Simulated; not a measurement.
**Property card for Na₃BrO**

Theory: DFT PBE, scalar-relativistic, plane waves, PAW.

Plane waves to 420 eV, a k mesh through Γ of 6×6×6 on the computed 5-atom cell and Gaussian smearing (0.02 eV); no spin polarisation.

The structure is relaxed at this level of theory with its symmetry kept. Whether it is the stable form of this composition wasn't checked.

Symmetry: Pm-3m, No. 221, cubic system. Conventional cell: a = 4.606 Å, b = 4.606 Å, c = 4.606 Å, α = 90.00°, β = 90.00°, γ = 90.00°. Around Na (site symmetry 4/mmm) lie 2 O at 2.30 Å. Br (site symmetry m-3m) has 12 Na at 3.26 Å as nearest neighbours. O (site symmetry m-3m) is surrounded by 6 Na at 2.30 Å.

```json
{
 "Volume per atom": "19.55 Å³",
 "Formation energy from the elements' standard states (Br, Hg as crystals; uncorrected)": "-1.381 eV/atom",
 "Kohn–Sham band gap": "1.88 eV, direct at Γ",
 "Löwdin character of the top 1 eV of the valence band": "O 2p 88 %",
 "Löwdin character of the lowest 1 eV of the conduction band": "Na 3s 63 %, Br 4s 13 %, O 2p 8 %, O 2s 7 %",
 "Electron masses at the edge by Cartesian direction of the standard setting (m_e; degenerate bands sorted by energy; no spin-orbit coupling)": "x: 0.30; y: 0.30; z: 0.30",
 "Hole masses at the edge by Cartesian direction of the standard setting (m_e; degenerate bands sorted by energy; no spin-orbit coupling)": "x: 5.2, 5.2, 0.59; y: 5.2, 5.2, 0.59; z: 5.2, 5.2, 0.59",
 "Bulk modulus": "31 GPa",
 "Its pressure derivative": "4.4",
 "Electronic dielectric constant xx, yy, zz of the standard setting (independent particles)": "3.4, 3.4, 3.4",
 "Bader charges (e)": "Na (3 in the cell) 0.83, Br (1 in the cell) -0.92, O (1 in the cell) -1.56"
}
```

Cost: 15 of the runs behind this took 2.2 to 67 s of wall time each (median 6 s), on one thread of Arm Neoverse N1 (where recorded). Among them: PBE single point (8 runs), 3.7 to 61 s each; PBE cell relaxation, 28 s. Launch command of the longest: `dft run input.yaml --threads 1 --pin off --max-ram 2560MiB --backend cpu --events-out ev --progress --plain --runs-dir out`. This isn't a like-for-like benchmark. Some hosts were shared, and the program was a development build.
